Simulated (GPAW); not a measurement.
Crystal: TaSeS.

```
Ta Se S
1.0
     3.43333    0.00000    0.00000
    -1.71666    2.97335    0.00000
     0.00000    0.00000    6.39995
Ta Se S
1 1 1
Direct
  0.00000 0.00000 0.01060
  0.66667 0.33333 0.74391
  0.33333 0.66667 0.24549
```

The cell comes from a database or a generator and needn't be the stable form of this composition.

- Program: GPAW 26.7.0
- Task: relaxation of cell and atoms
- Functional: PBEsol
- Dispersion: D3(BJ)+ATM
- Potentials or basis: PAW data sets generated in the run's folder for this functional
- Cutoff: 600 eV
- Basis: pw
- k mesh: 8 × 8 × 4
- Occupations: fermi-dirac, width 0.05 eV
- Spin: no spin polarisation

At the start: pressure -6.7 GPa; volume 21.78 Å³/atom.

Question: Where does the relaxation end?

Answer: Over 12 steps the energy falls by 63.6 meV/atom and the volume is 18.57 Å³/atom (-14.7 %); space group P3m1 (No. 156, to 0.05 Å).

The path:
```tsv
step	energy change (eV)	largest force (eV/Å)	pressure (GPa)	volume (Å³)
1	0.0000	0.3590	-6.73	65.33
2	-0.0333	0.0979	-5.04	64.49
3	-0.0712	0.5176	-0.65	62.29
4	-0.0791	0.5195	-0.39	61.90
5	-0.1343	0.1908	0.77	57.86
6	-0.1381	0.0881	0.12	57.96
7	-0.1495	0.1697	-1.33	57.90
8	-0.1635	0.3662	-2.24	57.42
9	-0.1803	0.4597	-2.27	56.36
10	-0.1877	0.2746	-1.33	56.00
11	-0.1908	0.0382	0.00	55.73
12	-0.1908	0.0202	0.03	55.71
```

Final structure:
```cif
data_structure
_symmetry_space_group_name_H-M 'P 1'
_symmetry_Int_Tables_number 1
_cell_length_a 3.3312
_cell_length_b 3.3312
_cell_length_c 5.7972
_cell_angle_alpha 90.000
_cell_angle_beta 90.000
_cell_angle_gamma 120.000
_cell_volume 55.71
loop_
_atom_site_label
_atom_site_type_symbol
_atom_site_fract_x
_atom_site_fract_y
_atom_site_fract_z
_atom_site_occupancy
Ta1 Ta 0.00000 0.00000 0.01092 1
Se1 Se 0.66667 0.33333 0.71642 1
S1 S 0.33333 0.66667 0.27266 1
```

Caveat: the real-space grid changes only in steps as the cell moves.

Timing: the GPAW run behind this (3 atoms in its input) took 5.3 min (wall time) on one thread of Arm Neoverse V2. The host was shared with other jobs, which can slow a run.
